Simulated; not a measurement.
**TiSe: frozen-core PAW against all-electron methods**

```yaml
crystal:
  lattice:
    - [3.48635, 0.00000, 0.00000]
    - [-1.74317, 3.01926, 0.00000]
    - [0.00000, 0.00000, 6.09303]
  atoms:
    - { symbol: Ti, position: [0.00000, 0.00000, 0.00000] }
    - { symbol: Ti, position: [0.00000, 0.00000, 0.50000] }
    - { symbol: Se, position: [0.33333, 0.66667, 0.25000] }
    - { symbol: Se, position: [0.66667, 0.33333, 0.75000] }
```

Atoms are numbered in the order listed.

The geometry is COD entry 9008919, unchecked; take it as a test cell. The listed cell was then made from it by scaling, straining or moving an atom.

All numbers are computed: DFT, PBEsol, PAW with the program's default frozen-core files, scalar-relativistic; DFT, PBEsol, all-electron LAPW, scalar-relativistic.

For PAW: a Γ-centred 11×11×6 k mesh, Fermi–Dirac smearing of 0.05 eV, cutoff 420 eV, no spin polarisation; the PAW files were made with PBE, and the program remakes their frozen cores for this functional. LAPW targets a basis error of 0.5 meV/atom. The runs share mesh, smearing and spin set-up. Plane-wave (PAW) pressures include the program's estimate of the Pulay term.

Stress and pressure are positive in compression.

The change that made this cell: volume scaled by 0.94.

PAW results:

```tsv
quantity	PAW
pressure (GPa)	7.89
stress xx (GPa)	3.65
stress zz (GPa)	16.39
```

(1) What does LAPW (all electrons) give for the same quantities?

## Answers

(1) 
| quantity | LAPW |
| --- | --- |
| pressure (GPa) | 7.89 |
| stress xx (GPa) | 3.65 |
| stress zz (GPa) | 16.38 |

Timing: of two timed runs behind this (inputs of 4 atoms), the shorter took 9 s of wall time and the longer 86 s, on one thread of Arm Neoverse V1. Launch command: `dft run input.yaml --threads 1 --pin off --max-ram 4096MiB --backend cpu --events-out ev --progress --plain --runs-dir out`. The hosts were shared, and the program was a development build.
